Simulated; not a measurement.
Runs of the program on TaW. It takes space group Cmmm (No. 65, orthorhombic). The conventional cell has a = 3.228 Å, b = 4.614 Å, c = 4.521 Å, α = 90.00°, β = 90.00°, γ = 90.00°. W (site symmetry mmm) has 4 Ta at 2.78 Å and 4 W at 2.82 Å as nearest neighbours. Ta (site symmetry mmm) has 4 W at 2.78 Å and 4 Ta at 2.82 Å as nearest neighbours. The cell comes from a database or a generator and needn't be the stable form of this composition.

```tsv
task	level	potentials or basis	spin	k mesh	cutoff (eV)	basis error allowed	pressure (GPa)	V0 of scaled cells (Å³/atom)	B0 (GPa)
band structure	PBEsol	all-electron PAW datasets made for the crystal	off	10 × 10 × 6	460	-	-5.0	-	-
equation of state	LDA	all-electron LAPW, scalar-relativistic	off	10 × 10 × 6	-	0.001 eV/atom	-	16.15	274
band structure	PBEsol	all-electron LAPW, relativistic spinors	SOC, no magnetisation	8 × 8 × 4	280	0.001 eV/atom	(b)	-	-
band structure	r2SCAN	all-electron LAPW, scalar-relativistic	off	10 × 10 × 6	279	0.001 eV/atom	-0.9	-	-
band structure	PBEsol	all-electron LAPW, inner shells corrected to Dirac's equation	off	10 × 10 × 6	280	0.001 eV/atom	(a)	-	-
equation of state	r2SCAN	all-electron LAPW, scalar-relativistic	off	10 × 10 × 6	-	0.001 eV/atom	-	16.78	257
band structure	PBEsol	all-electron LAPW, scalar-relativistic	off	8 × 8 × 4	279	0.001 eV/atom	-5.0	-	-
equation of state	PBEsol	all-electron LAPW, scalar-relativistic	off	10 × 10 × 6	-	0.0005 eV/atom	-	16.51	262
band structure	PBEsol	all-electron LAPW, scalar-relativistic	off	10 × 10 × 6	279	0.001 eV/atom	-5.0	-	-
band structure	LDA	all-electron LAPW, scalar-relativistic	off	10 × 10 × 6	279	0.001 eV/atom	-10.4	-	-
band structure	PBEsol	all-electron LAPW, non-relativistic	off	10 × 10 × 6	274	0.001 eV/atom	7.2	-	-
```

Alike in all rows: cell as given; smearing fermi-dirac 0.05 eV.

Estimate the missing entries.

(a) -4.9; (b) -4.7.

Caveats: the cell was scaled at fixed shape and fractional positions, which overstates the stiffness of a crystal with free parameters, most of all of layers and chains (some runs); the k mesh is thin for a metal, which can move the energy by tens of meV per atom (some runs); relativity is left out, which matters for the heavier elements (some runs).

Not every run made on this cell is shown here.

Wall-clock times with 2 atoms in the input: LDA band structure, 81 s; r2SCAN band structure, 87 s; PBEsol band structure (5 runs), 82 s to 2.9 min each; LDA equation of state, 6.4 min; r2SCAN equation of state, 6.9 min; PBEsol equation of state, 11 min; PBEsol band structure with spin-orbit coupling, 14 min. They ran on one thread of various Arm Neoverse and Intel Xeon processors. Launch command of the longest: `dft run input.yaml --threads 1 --pin off --max-ram 3072MiB --backend cpu --events-out ev --progress --plain --runs-dir out`. Each time covers all that its run computed. The hosts were shared, so the times are rough. The program was a development build.
